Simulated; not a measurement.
# Nuclear-site quantities of ScCu as the cell is scaled

```yaml
crystal:
  lattice:
    - [3.25600, 0.00000, 0.00000]
    - [0.00000, 3.25600, 0.00000]
    - [0.00000, 0.00000, 3.25600]
  atoms:
    - { symbol: Sc, position: [0.50000, 0.50000, 0.50000] }
    - { symbol: Cu, position: [0.00000, 0.00000, 0.00000] }
```

Atoms are numbered in the order listed.

The cell is COD entry 1523972, as deposited and not checked against the literature; nothing was relaxed.

Theory: DFT, PBE, all-electron PAW with datasets made for the crystal, scalar-relativistic.

Sampling and basis: a Γ-centred 11×11×11 k mesh, Fermi–Dirac smearing of 0.05 eV, cutoff 240 eV (chosen by the program for this cell), no spin polarisation.

The contact density is the mean electron density over the nuclear volume; its changes follow the s electrons' response to bonding and compression. Changes below are taken from the unscaled cell, where it is 48607 e/Å³ at Sc1, 147648 e/Å³ at Cu2.

The datasets are made afresh for each cell, so very small changes are uncertain.

(1) Does compression raise or lower the contact density at Sc1?

(2) Tabulate the changes with volume.

Results:

(1) It raises it, by 0.63 e/Å³ over the whole range.

(2) 
```csv
V/V(cell),P (GPa),Δρ(0) Sc1 (e/Å³),Δρ(0) Cu2 (e/Å³)
0.9600,4.1,0.33,1.70
1.0000,0.2,0.00,0.00
1.0400,-3.0,-0.30,-1.57
```

Run times: 3 timed runs behind this (inputs of 2 atoms) took 8.5 to 13 s of wall time each, on one thread (processor not recorded). The program was a development build.
